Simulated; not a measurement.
## Electron masses and the choice of a transistor channel

Plane-wave DFT, PBEsol, scalar-relativistic PAW potentials, cutoff 420 eV, no spin-orbit coupling; no spin polarisation. Relaxed crystals whose conduction band edge is a single valley at Γ; masses by central differences along the Cartesian axes of the standard setting. A star marks a structure that wasn't matched here to a measured phase, so it may never have been made and needn't be stable; unstarred phases aren't always the most stable ones.

| crystal | gap (eV) | gap kind | m_x | m_y | m_z (mₑ) |
| --- | --- | --- | --- | --- | --- |
| SiS₂ (I-42d) | 2.90 | indirect | 0.595 | 0.595 | 0.369 |
| ZnSe (F-43m) | 1.24 | direct | 0.0923 | 0.0923 | 0.0923 |
| InGa₃N₄ (P3m1)* | 0.68 | direct | 0.111 | 0.111 | 0.108 |
| ZnInGaO₄ (R3m)* | 1.17 | direct | 0.193 | 0.193 | 0.182 |

Problem. Take a film 7 nm thick, normal along z, current along x, at 300 K. Work out the injection velocity, the density-of-states capacitance and the confinement shift.

Solution. For a non-degenerate gas v_T = √(2k_BT/πm_x) = 5.38×10⁶ cm/s ÷ √(m_x/mₑ); one valley with both spins has C_Q = e²√(m_x m_y)/πħ² = 66.9 μF/cm² × √(m_x m_y)/mₑ; hard walls lift the first subband by ħ²π²/(2m_z t²) = 376 meV nm² ÷ (t² m_z/mₑ).
```csv
crystal,v_T (10⁷ cm/s),C_Q (μF/cm²),shift (meV)
SiS₂ (I-42d),0.70,39.8,21
ZnSe (F-43m),1.77,6.2,83
InGa₃N₄ (P3m1)*,1.61,7.4,71
ZnInGaO₄ (R3m)*,1.22,12.9,42
```

Problem. With a gate oxide of 1 nm equivalent thickness (3.45 μF/cm²), which gives the most current per gate overdrive in the ballistic limit?

Solution. The gate capacitance is the series value C_G = 1/(1/C_ox + 1/C_Q), and the current goes as C_G v_T: ZnSe (F-43m) 1.00, InGa₃N₄ (P3m1)* 0.97, ZnInGaO₄ (R3m)* 0.85, SiS₂ (I-42d) 0.56 (relative). For an isotropic mass C_G v_T peaks where C_Q = C_ox, at about 0.05 mₑ. This measure doesn't part those within 10 % of the top value: ZnSe (F-43m), InGa₃N₄ (P3m1)*. C_Q is the degenerate value and v_T the non-degenerate one; at high drain bias only forward-going states fill, which halves C_Q, while degeneracy raises the velocity, so values within about 10 % of each other aren't ranked. Scattering and the charge centroid are left out, and so are side valleys, which confinement lifts less and can make the lowest. Where the shift is under 25 meV (SiS₂ (I-42d)) higher subbands (the second lies three shifts above the first) fill in part at 300 K, so C_Q is larger than given. Semilocal functionals give gaps too small and so, as a rule, masses too light.

Cost: about 19 core-minutes for the runs cited, on Intel Xeon Platinum 8259CL (Skylake/Cascade Lake), Arm Neoverse V2, Arm Neoverse V1 (shared hosts).